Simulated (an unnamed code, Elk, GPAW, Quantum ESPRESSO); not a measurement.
## One calculation of AlRh, 4 ways

```
Rh Al
1.0
     2.97732    0.00000    0.00000
     0.00000    2.97732    0.00000
     0.00000    0.00000    2.97732
Rh Al
1 1
Direct
  0.50000 0.50000 0.50000
  0.00000 0.00000 0.00000
```

The cell comes from a database or a generator and needn't be the stable form of this composition.

Alike in all runs: task equation of state; functional LDA; k mesh 9 × 9 × 9; occupations fermi-dirac, width 0.05 eV; no spin polarisation; no spin-orbit coupling. LDA stands for any of its common fits.

```tsv
program and potentials	plane-wave cutoff (eV)	notes	equilibrium volume (Å³/atom)	bulk modulus (GPa)
unnamed code, all-electron LAPW, scalar-relativistic	-	-	12.81	225.4
Quantum ESPRESSO, GBRV 1.5 LDA	612	-	12.84	225.9
GPAW, the program's PAW data sets (release 1.2.1) made for this functional	600	-	12.92	221.7
Elk, all-electron APW+lo, large basis	-	-	?	?
```

Problem. Estimate from the other rows what the run with Elk, all-electron APW+lo, large basis gave.

Solution. Equilibrium volume 12.82 Å³/atom; bulk modulus 225.4 GPa. The other rows, which needn't bracket it: equilibrium volume 12.81 to 12.92; bulk modulus 221.7 to 225.9.

The unnamed code was a development build. Quantum ESPRESSO was version 7.5.
